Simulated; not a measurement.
EuMg2Bi2:

```xyz
5
Lattice="4.7716 0.0000 0.0000 -2.3858 4.1323 0.0000 0.0000 0.0000 7.8365" Properties=species:S:1:pos:R:3 pbc="T T T"
Bi    0.0000    2.7549    5.8780
Bi    2.3858    1.3774    1.9585
Eu    0.0000    0.0000    0.0000
Mg    0.0000    2.7549    2.9183
Mg    2.3858    1.3774    4.9182
```

Base run:

| Quantity | Value |
| --- | --- |
| Program | unnamed code |
| Functional | PBE |
| Potentials or basis | built-in PAW |
| Cutoff | 420 eV (not typed: the program's choice for these potentials) |
| k mesh | 6 × 6 × 3 |
| Occupations | fermi-dirac, width 0.05 eV |
| Spin | collinear spin, ferromagnetic start |
| Starting moments | [0.0, 0.0, 7.0, 0.0, 0.0] μB |
| Fixed moment | 7 μB |

Its results: pressure 1.2 GPa; site moments Bi -0.02; Eu +6.89; Mg -0.00 μB; largest force 0.172 eV/Å.

Q: After a change of settings the same cell gave: pressure 3.9 GPa; site moments Bi +0.34; Eu +7.25; Mg +0.16 μB; largest force 0.204 eV/Å. Which change was it?
A. fixed moment from 7 μB to 5.2 μB; moments at the start from [0.0, 0.0, 7.0, 0.0, 0.0] to [0.0, 0.0, 5.2, 0.0, 0.0]
B. fixed moment from 7 μB to 8.8 μB; moments at the start from [0.0, 0.0, 7.0, 0.0, 0.0] to [0.0, 0.0, 8.8, 0.0, 0.0]
C. fixed moment from 7 μB to 10.5 μB; moments at the start from [0.0, 0.0, 7.0, 0.0, 0.0] to [0.0, 0.0, 10.5, 0.0, 0.0]
D. fixed moment from 7 μB to 1.8 μB; moments at the start from [0.0, 0.0, 7.0, 0.0, 0.0] to [0.0, 0.0, 1.8, 0.0, 0.0]

A: C.

Caveats: the total moment is fixed, so each spin has its own Fermi level; the thresholds are loose for stress.

Run times: 6 timed runs behind this (PBE single point; inputs of 5 atoms) took 19 to 28 s of wall time each (median 22 s), on 2 threads of Arm Neoverse N1. Launch command: `dft run input.yaml --threads 2 --pin off --max-ram 5632MiB --backend cpu --events-out ev --progress --plain --runs-dir out`. The hosts were shared, so the times are rough. The program was a development build.
